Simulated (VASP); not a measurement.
## Ni2Ge: single point with PBE

Ni2Ge:

```
Ni Ge
1.0
     4.02754    0.00000    0.00000
    -2.01377    3.48795    0.00000
     0.00000    0.00000    5.10109
Ni Ge
4 2
Cartesian
  2.0138 1.1627 1.2753
  0.0000 2.3253 3.8258
  0.0000 0.0000 0.0000
  0.0000 0.0000 2.5505
  2.0138 1.1627 3.8258
  0.0000 2.3253 1.2753
```

The cell comes from a database or a generator and needn't be the stable form of this composition.

| Property | Result |
| --- | --- |
| Program | VASP 6.6.1 |
| Task | single point |
| Functional | PBE |
| Potentials or basis | VASP PAW PBE potentials, release 64 (Ni, Ge_d) |
| Cutoff | 520 eV |
| k mesh | 12 × 12 × 8 |
| Occupations | gaussian, width 0.1 eV |
| Spin | no spin polarisation |
| Dipole correction | no |
| Further INCAR settings | ALGO = Fast; EDIFF = 1e-07; NBANDS = 43 |

```yaml
Pressure: 0.0 GPa
Band_gap_on_the_k_mesh: none (metal or under the smearing width)
```

Stress tensor (GPa, compression positive):
```
 0.10  0.00  0.00
 0.00  0.10  0.00
 0.00  0.00 -0.05
```

Levels at points of the mesh, in eV from the Fermi level:
```tsv
k point	band 31	band 32	band 33	band 34	band 35	band 36	band 37	band 38
(0.00, 0.00, 0.00)	-0.56	-0.56	0.11	2.05	2.63	2.63	2.83	2.83
(0.50, 0.00, 0.00)	-1.14	-1.11	-0.92	-0.62	-0.50	0.56	1.70	2.93
(0.00, 0.00, 0.50)	-1.07	-1.07	1.27	1.27	3.13	3.13	3.13	3.13
(0.50, 0.00, 0.50)	-1.13	-1.13	-0.81	-0.81	0.87	0.87	2.39	2.39
```

Wall time 12 min on 1 thread of AMD EPYC 7R43 64-Core Processor (Zen 3) (shared host), peak memory 0.3 GiB.

Spin polarisation is off, so any magnetic state and its effect on volume and gap are missing.
